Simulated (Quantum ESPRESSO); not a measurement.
# GeSe (Fm-3m) in Quantum ESPRESSO: a series of runs

Aim: see how the results for GeSe move with the level of theory and the settings. Levels: PBE, PBE0. Tasks: single point.

Program: Quantum ESPRESSO 7.5. These are calculated values, not measurements. Logs are shortened: lines on timing, memory, paths and dates and some standing lists are left out, and cuts for length are marked.

## Step 1: Starting point

Symmetry: Fm-3m, No. 225, cubic system. Conventional cell: a = 5.617 Å, b = 5.617 Å, c = 5.617 Å, α = 90.00°, β = 90.00°, γ = 90.00°. Se (site symmetry m-3m) is surrounded by 6 Ge at 2.81 Å. Around Ge (site symmetry m-3m) lie 6 Se at 2.81 Å.

Measurements of this composition are mostly on another form, of space group No. 62.

## Step 2: Single point, PBE

File pw.in:

```
&CONTROL
  calculation = 'scf'
  prefix = 'pwscf'
  outdir = './tmp'
  pseudo_dir = './pseudo'
  tprnfor = .true.
  tstress = .true.
  disk_io = 'nowf'
/
&SYSTEM
  ibrav = 0
  nat = 2
  ntyp = 2
  ecutwfc = 70
  nbnd = 16
  occupations = 'smearing'
  smearing = 'fd'
  degauss = 0.00367493
/
&ELECTRONS
  conv_thr = 4d-10
  electron_maxstep = 120
  mixing_beta = 0.5
/
ATOMIC_SPECIES
Se    78.9710 Se_ONCV_PBE-1.2.upf
Ge    72.6300 Ge_ONCV_PBE-1.2.upf
CELL_PARAMETERS angstrom
   0.0000000000    2.8084536552    2.8084536552
   2.8084536552    0.0000000000    2.8084536552
   2.8084536552    2.8084536552    0.0000000000
ATOMIC_POSITIONS crystal
Se     0.5000000000    0.5000000000    0.5000000000
Ge     0.0000000000    0.0000000000    0.0000000000
K_POINTS automatic
6 6 6 0 0 0
```

Potentials or basis: SG15 PBE 1.2.

The run is started by

```sh
OMP_NUM_THREADS=1 mpirun -n 4 pw.x -nk 4 -in pw.in > pw.out
```

pw.out:

```text
This program is part of the open-source Quantum ESPRESSO suite
     for quantum simulation of materials; please cite
[... 6 lines left out ...]
     using ibrav=0 with symmetry is DISCOURAGED, use correct ibrav instead

     K-points division:     npool     =       4
     Subspace diagonalization in iterative solution of the eigenvalue problem:
     a serial algorithm will be used

     G-vector sticks info
     --------------------
     sticks:   dense  smooth     PW     G-vecs:    dense   smooth      PW
     Sum        1069    1069    313                23505    23505    3839

     Using Slab Decomposition

     bravais-lattice index     =            0
     lattice parameter (alat)  =       7.5055  a.u.
     unit-cell volume          =     298.9705 (a.u.)^3
     number of atoms/cell      =            2
     number of atomic types    =            2
     number of electrons       =        20.00
     number of Kohn-Sham states=           16
     kinetic-energy cutoff     =      70.0000  Ry
     charge density cutoff     =     280.0000  Ry
     scf convergence threshold =      4.0E-10
     mixing beta               =       0.5000
     number of iterations used =            8  plain     mixing
     Exchange-correlation= PBE
                           (   1   4   3   4   0   0   0)

     celldm(1)=   7.505526  celldm(2)=   0.000000  celldm(3)=   0.000000
     celldm(4)=   0.000000  celldm(5)=   0.000000  celldm(6)=   0.000000

     crystal axes: (cart. coord. in units of alat)
               a(1) = (   0.000000   0.707107   0.707107 )
               a(2) = (   0.707107   0.000000   0.707107 )
               a(3) = (   0.707107   0.707107   0.000000 )

     reciprocal axes: (cart. coord. in units 2 pi/alat)
               b(1) = ( -0.707107  0.707107  0.707107 )
               b(2) = (  0.707107 -0.707107  0.707107 )
               b(3) = (  0.707107  0.707107 -0.707107 )

     PseudoPot. # 1 for Se read from file:
     Se_ONCV_PBE-1.2.upf
     Pseudo is Norm-conserving, Zval =  6.0
     Generated using ONCVPSP code by D. R. Hamann
     Using radial grid of  602 points,  6 beta functions with:
                l(1) =   0
                l(2) =   0
                l(3) =   1
                l(4) =   1
                l(5) =   2
                l(6) =   2

     PseudoPot. # 2 for Ge read from file:
     Ge_ONCV_PBE-1.2.upf
     Pseudo is Norm-conserving, Zval = 14.0
     Generated using ONCVPSP code by D. R. Hamann
     Using radial grid of  602 points,  6 beta functions with:
                l(1) =   0
                l(2) =   0
                l(3) =   1
                l(4) =   1
                l(5) =   2
                l(6) =   2

     atomic species   valence    mass     pseudopotential
     Se                6.00    78.97100     Se( 1.00)
     Ge               14.00    72.63000     Ge( 1.00)

     48 Sym. Ops., with inversion, found

   Cartesian axes

     site n.     atom                  positions (alat units)
         1        Se     tau(   1) = (   0.7071068   0.7071068   0.7071068  )
         2        Ge     tau(   2) = (   0.0000000   0.0000000   0.0000000  )

     number of k points=    16  Fermi-Dirac smearing, width (Ry)=  0.0037
                       cart. coord. in units 2pi/alat
        k(    1) = (   0.0000000   0.0000000   0.0000000), wk =   0.0092593
        k(    2) = (   0.1178511   0.1178511  -0.1178511), wk =   0.0740741
        k(    3) = (   0.2357023   0.2357023  -0.2357023), wk =   0.0740741
        k(    4) = (  -0.3535534  -0.3535534   0.3535534), wk =   0.0370370
        k(    5) = (   0.2357023   0.0000000  -0.0000000), wk =   0.0555556
        k(    6) = (   0.3535534   0.1178511  -0.1178511), wk =   0.2222222
[... 8 lines left out ...]
        k(   15) = (  -0.1178511  -0.3535534   0.5892557), wk =   0.2222222
        k(   16) = (  -0.7071068   0.2357023   0.0000000), wk =   0.1111111

     Dense  grid:    23505 G-vectors     FFT dimensions: (  40,  40,  40)

     Initial potential from superposition of free atoms

     starting charge      19.9282, renormalised to      20.0000
     Starting wfcs are random

     Self-consistent Calculation

     iteration #  1     ecut=    70.00 Ry     beta= 0.50
     Davidson diagonalization with overlap
     ethr =  1.00E-02,  avg # of iterations =  9.5

     Threshold (ethr) on eigenvalues was too large:
     Diagonalizing with lowered threshold

     Davidson diagonalization with overlap
     ethr =  2.09E-04,  avg # of iterations =  4.3

     total energy              =    -160.50554373 Ry
     estimated scf accuracy    <       0.03656200 Ry

     iteration #  2     ecut=    70.00 Ry     beta= 0.50
     Davidson diagonalization with overlap
     ethr =  1.83E-04,  avg # of iterations =  2.0

     total energy              =    -160.51547858 Ry
     estimated scf accuracy    <       0.00333901 Ry

     iteration #  3     ecut=    70.00 Ry     beta= 0.50
     Davidson diagonalization with overlap
     ethr =  1.67E-05,  avg # of iterations =  2.7

     total energy              =    -160.51613303 Ry
     estimated scf accuracy    <       0.00037689 Ry

     iteration #  4     ecut=    70.00 Ry     beta= 0.50
     Davidson diagonalization with overlap
     ethr =  1.88E-06,  avg # of iterations =  4.2

     total energy              =    -160.51616488 Ry
     estimated scf accuracy    <       0.00001861 Ry

     iteration #  5     ecut=    70.00 Ry     beta= 0.50
     Davidson diagonalization with overlap
     ethr =  9.30E-08,  avg # of iterations =  2.4

     total energy              =    -160.51616803 Ry
     estimated scf accuracy    <       0.00000051 Ry

     iteration #  6     ecut=    70.00 Ry     beta= 0.50
     Davidson diagonalization with overlap
     ethr =  2.53E-09,  avg # of iterations =  3.1

     total energy              =    -160.51616822 Ry
     estimated scf accuracy    <       0.00000003 Ry

     iteration #  7     ecut=    70.00 Ry     beta= 0.50
     Davidson diagonalization with overlap
     ethr =  1.31E-10,  avg # of iterations =  2.1

     total energy              =    -160.51616822 Ry
     estimated scf accuracy    <          1.4E-09 Ry

     iteration #  8     ecut=    70.00 Ry     beta= 0.50
     Davidson diagonalization with overlap
     ethr =  6.80E-12,  avg # of iterations =  3.1

     End of self-consistent calculation

          k = 0.0000 0.0000 0.0000 (  2891 PWs)   bands (ev):

   -15.5374 -15.5374 -15.5374 -15.5359 -15.5359  -5.2544   4.1724   7.3522
     7.3522   7.3522  13.7534  13.7534  13.7534  15.6589  15.6589  15.6589

          k = 0.1179 0.1179-0.1179 (  2941 PWs)   bands (ev):

   -15.5372 -15.5372 -15.5371 -15.5356 -15.5356  -4.9839   2.9837   7.3714
     7.3714   8.0869  12.5157  12.5157  12.5709  15.7633  16.3867  16.3867

          k = 0.2357 0.2357-0.2357 (  2929 PWs)   bands (ev):

   -15.5386 -15.5386 -15.5366 -15.5332 -15.5332  -4.2869   1.1078   7.4810
     7.4810   8.9523  10.9465  10.9537  10.9537  17.0464  18.3760  18.3760

          k =-0.3536-0.3536 0.3536 (  2938 PWs)   bands (ev):

   -15.5394 -15.5394 -15.5364 -15.5319 -15.5319  -3.7800   0.1447   7.5919
     7.5919   9.6945   9.8349  10.2991  10.2991  19.0652  20.5419  21.1703

          k = 0.2357 0.0000-0.0000 (  2922 PWs)   bands (ev):

   -15.5380 -15.5379 -15.5357 -15.5357 -15.5351  -4.8969   2.9844   6.7701
     6.7701   8.7929  10.8862  13.9083  13.9083  14.3256  17.4737  17.4737

          k = 0.3536 0.1179-0.1179 (  2950 PWs)   bands (ev):

   -15.5399 -15.5377 -15.5363 -15.5341 -15.5328  -4.3463   1.7414   6.5123
     6.5698   7.7984  11.4909  13.0286  13.1591  14.6426  19.0917  19.4170

          k =-0.2357-0.4714 0.4714 (  2965 PWs)   bands (ev):

   -15.5407 -15.5377 -15.5361 -15.5332 -15.5317  -3.7186   0.5360   5.9506
     6.7646   7.7749  11.5418  11.6522  12.9264  16.5740  19.9875  21.2714

          k =-0.1179-0.3536 0.3536 (  2956 PWs)   bands (ev):

   -15.5396 -15.5382 -15.5358 -15.5332 -15.5329  -3.8834   0.7578   5.5751
     7.4361   8.7042  10.7132  10.7440  13.6584  17.2557  18.3681  19.8263

          k = 0.0000-0.2357 0.2357 (  2950 PWs)   bands (ev):

   -15.5378 -15.5375 -15.5368 -15.5355 -15.5336  -4.5687   1.9925   6.1129
     7.8320   9.2075  10.6710  10.9247  13.9027  16.0099  16.6592  19.0112

          k = 0.4714 0.0000-0.0000 (  2950 PWs)   bands (ev):

   -15.5430 -15.5393 -15.5336 -15.5322 -15.5322  -4.0230   2.0260   5.5697
     5.8664   5.8664  12.9596  13.8873  14.7101  14.7101  19.6222  20.8951

          k =-0.1179-0.5893 0.5893 (  2951 PWs)   bands (ev):

   -15.5441 -15.5386 -15.5342 -15.5317 -15.5311  -3.5627   1.5198   4.1397
     5.8323   6.2018  13.3115  13.9424  14.4102  15.4739  21.0765  21.8050

          k =-0.0000-0.4714 0.4714 (  2970 PWs)   bands (ev):

   -15.5422 -15.5360 -15.5357 -15.5333 -15.5321  -3.4769   0.9159   4.0984
     6.4347   7.2063  12.2758  12.5609  15.4304  16.2326  18.7909  19.6431

          k =-0.7071 0.0000 0.0000 (  2954 PWs)   bands (ev):

   -15.5461 -15.5400 -15.5328 -15.5304 -15.5304  -3.4655   2.3240   3.2743
     5.4943   5.4943  12.4803  15.3005  15.3005  16.6124  20.5529  22.8768

          k =-0.2357-0.4714 0.7071 (  2966 PWs)   bands (ev):

   -15.5414 -15.5372 -15.5362 -15.5326 -15.5323  -3.8133   1.2232   5.1374
     5.7439   7.9630  11.4221  13.3510  14.1958  15.5514  19.9526  20.4327

          k =-0.1179-0.3536 0.5893 (  2972 PWs)   bands (ev):

   -15.5419 -15.5367 -15.5349 -15.5345 -15.5313  -3.4765   0.8942   4.7239
     5.0288   8.6525  10.5773  14.2203  14.7180  16.8739  17.1400  22.4479

          k =-0.7071 0.2357 0.0000 (  2954 PWs)   bands (ev):

   -15.5438 -15.5376 -15.5346 -15.5329 -15.5304  -3.3893   1.5087   3.6888
     4.7453   7.5674  12.1719  14.0187  15.8690  15.9631  18.8052  21.9216

     the Fermi energy is     9.7647 ev

!    total energy              =    -160.51616822 Ry
     estimated scf accuracy    <          2.9E-10 Ry
     smearing contrib. (-TS)   =      -0.00013531 Ry
     internal energy E=F+TS    =    -160.51603291 Ry

     The total energy is F=E-TS. E is the sum of the following terms:
     one-electron contribution =     -62.12672631 Ry
     hartree contribution      =      40.57928034 Ry
     xc contribution           =     -21.50917429 Ry
     ewald contribution        =    -117.45941265 Ry

     convergence has been achieved in   8 iterations

     Forces acting on atoms (cartesian axes, Ry/au):

     atom    1 type  1   force =     0.00000000    0.00000000   -0.00000000
     atom    2 type  2   force =    -0.00000000    0.00000000   -0.00000000

     Total force =     0.000000     Total SCF correction =     0.000000

     Computing stress (Cartesian axis) and pressure

          total   stress  (Ry/bohr**3)                   (kbar)     P=       13.53
   0.00009197  -0.00000000  -0.00000000           13.53       -0.00       -0.00
   0.00000000   0.00009197   0.00000000            0.00       13.53        0.00
  -0.00000000   0.00000000   0.00009197           -0.00        0.00       13.53

=------------------------------------------------------------------------------=
   JOB DONE.
=------------------------------------------------------------------------------=
```

It took 4.3 s on 4 MPI ranks of AMD EPYC 7R43 (Zen 3), shared host; peak memory 0.28 GiB.

What came out:

| Item | Value |
| --- | --- |
| Free energy | -2183.9337 eV |
| Pressure | 1.4 GPa |
| Band gap on the k mesh | 0.14 eV, direct |

Levels at points of the mesh, in eV from the valence-band top:
```csv
k point,band 7,band 8,band 9,band 10,band 11,band 12,band 13,band 14
"(0.00, 0.00, 0.00)",-5.52,-2.34,-2.34,-2.34,4.06,4.06,4.06,5.96
"(0.00, 0.00, -0.50)",-9.55,-2.10,-2.10,0.00,0.14,0.60,0.60,9.37
"(0.00, -0.50, -0.50)",-7.37,-6.42,-4.20,-4.20,2.79,5.61,5.61,6.92
```

A k mesh can miss the band edges.

(Part 1 of 2 ends here.)
